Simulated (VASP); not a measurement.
Crystal: InP.

```xyz
4
Lattice="4.1494 0.0000 0.0000 -2.0747 3.5934 0.0000 0.0000 0.0000 6.8104" Properties=species:S:1:pos:R:3 pbc="T T T"
In    2.0747    1.1978    3.4064
In    0.0000    2.3956    0.0012
P     2.0747    1.1978    5.9580
P     0.0000    2.3956    2.5527
```

Measurements of this composition are mostly on another form, of space group No. 216.

Base run:

* Program: VASP 6.6.1
* Functional: PBEsol
* Potentials or basis: VASP PAW PBE potentials, release 64 (In_d, P)
* Cutoff: 520 eV
* k mesh: 12 × 12 × 6
* Occupations: gaussian, width 0.02 eV
* Spin: no spin polarisation

Its results: band gap on the k mesh 0.63 eV, direct.

Q: The run is repeated on the same cell with these changes: functional from PBEsol to r2SCAN. What comes out?

A: Band gap on the k mesh 1.19 eV, direct.

r2SCAN gives the wider gap, since meta-GGAs in the generalised Kohn-Sham scheme recover part of the derivative discontinuity.

Caveats: spin-orbit coupling is left out, which moves the levels of the heavy elements.

Wall time of the runs with 4 atoms in the input: PBEsol band structure, 7 min; r2SCAN band structure, 39 min. They ran on one MPI rank of AMD EPYC 9R45 (Zen 5). Launch command: `mpirun -np 1 vasp_std > vasp.out`. The times give a sense of scale, and aren't a controlled comparison. The hosts were shared with other jobs.
